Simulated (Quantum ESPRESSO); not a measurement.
Runs of Quantum ESPRESSO 7.5 on TaRu. It takes space group P4/mmm (No. 123, tetragonal). The conventional cell has a = 3.053 Å, b = 3.053 Å, c = 3.389 Å, α = 90.00°, β = 90.00°, γ = 90.00°. Around Ta (site symmetry 4/mmm) lie 8 Ru at 2.74 Å and 4 Ta at 3.05 Å. Ru (site symmetry 4/mmm) has 8 Ta at 2.74 Å and 4 Ru at 3.05 Å as nearest neighbours. 

```tsv
level	ASE optimiser	dispersion computed by	rVV10 parameter b	gap on the mesh (eV)	pressure (GPa)	relaxed volume (Å³/atom)
PBEsol+D3	LBFGS	-	-	none	-0.1	15.24
PBEsol+D4	LBFGS	dftd4 4.3.1 through ASE	-	none	-0.1	(b)
PBEsol	FIRE	-	-	none	0.0	15.48
PBEsol+rVV10	BFGS	-	6.3	none	-0.1	(a)
PBEsol+D3(BJ)	BFGS	-	-	none	-0.1	15.18
```

Alike in all rows: task relaxation of cell and atoms; potentials or basis GBRV 1.5 PBEsol; no spin polarisation; cell relaxed; k mesh 9 × 9 × 8; cutoff (eV) 762; smearing fermi-dirac 0.05 eV.

Q: Fill in the values left out.

A: (a) 15.22; (b) 15.35.

Caveats: pairwise dispersion overbinds metals, which lowers pressure and volume (some runs); rVV10's parameter b was fitted to another functional (some runs).

A k mesh can miss the band edges, and the runs leave out spin-orbit coupling on Ru, Ta.

A gap of «none» marks a metal or a gap under the smearing width.

Time and hardware: 5 timed runs behind this (inputs of 2 atoms) took 2.3 to 4.2 min of wall time each (median 2.7 min), on 2 MPI ranks of Arm Neoverse V1. For example: PBEsol+D3(BJ) cell relaxation, 2.3 min; PBEsol cell relaxation, 4.2 min. The times give a sense of scale, and aren't a controlled comparison. The hosts were shared with other jobs.
